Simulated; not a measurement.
**CaB₂H₈, one structure, two calculations**

Cell: a computed structure from the Materials Project (it need not be an observed phase).

```cif
data_CaB2H8
_symmetry_space_group_name_H-M 'P4_2'
_symmetry_Int_Tables_number 77
_cell_length_a 6.8060
_cell_length_b 6.8060
_cell_length_c 4.3613
_cell_angle_alpha 90.000
_cell_angle_beta 90.000
_cell_angle_gamma 90.000
loop_
_atom_site_label
_atom_site_type_symbol
_atom_site_symmetry_multiplicity
_atom_site_Wyckoff_symbol
_atom_site_fract_x
_atom_site_fract_y
_atom_site_fract_z
Ca Ca 2 c 0.5000 0.0000 0.0172
B B 4 d 0.2135 0.3117 0.0233
H7 H 4 d 0.1664 0.4855 0.0241
H9 H 4 d 0.3917 0.3184 0.0564
H11 H 4 d 0.1342 0.2200 0.2313
H13 H 4 d 0.2330 0.8308 0.2803
```

One atom of each set is listed.

First run. All values are calculated (DFT, PBE, plane waves and PAW, scalar-relativistic, 420 eV cutoff, Γ-centred 4×4×7 k-points, Fermi–Dirac smearing 0.02 eV), not measured.

| site | V_zz (10²¹ V/m²) | η |
| --- | --- | --- |
| Ca | 1.46 | 0.62 |
| B | 0.18 | 0.86 |
| H7 | 1.72 | 0.17 |
| H9 | 1.80 | 0.13 |
| H11 | 1.73 | 0.13 |
| H13 | 1.74 | 0.15 |

Second run. The same atoms and settings, except that the functional is r2SCAN and the cutoff is 500 eV.

Q: Given the first result, estimate the second.

A: 

| site | V_zz | η | change of V_zz |
| --- | --- | --- | --- |
| Ca | 1.52 | 0.61 | +0.06 |
| B | 0.17 | 0.80 | -0.01 |
| H7 | 1.71 | 0.18 | -0.01 |
| H9 | 1.79 | 0.13 | -0.01 |
| H11 | 1.72 | 0.13 | -0.01 |
| H13 | 1.73 | 0.15 | -0.01 |

The largest change of V_zz is on Ca, from 1.46 to 1.52. In per cent, |V_zz| changes by +4 on Ca, 0 on H (all sites that start above 0.5).

The lattice is static: at room temperature BH₄ may turn and average the couplings of its hydrogen.

Cost: of two timed runs behind this (inputs of 22 atoms), the shorter needed 32 s of wall time and the longer 55 s, on one thread of Arm Neoverse V2. Launch command: `dft run input.yaml --threads 1 --pin off --max-ram 2560MiB --backend cpu --events-out ev --progress --plain --runs-dir out`. The hosts were shared with other jobs. The program was a development build.
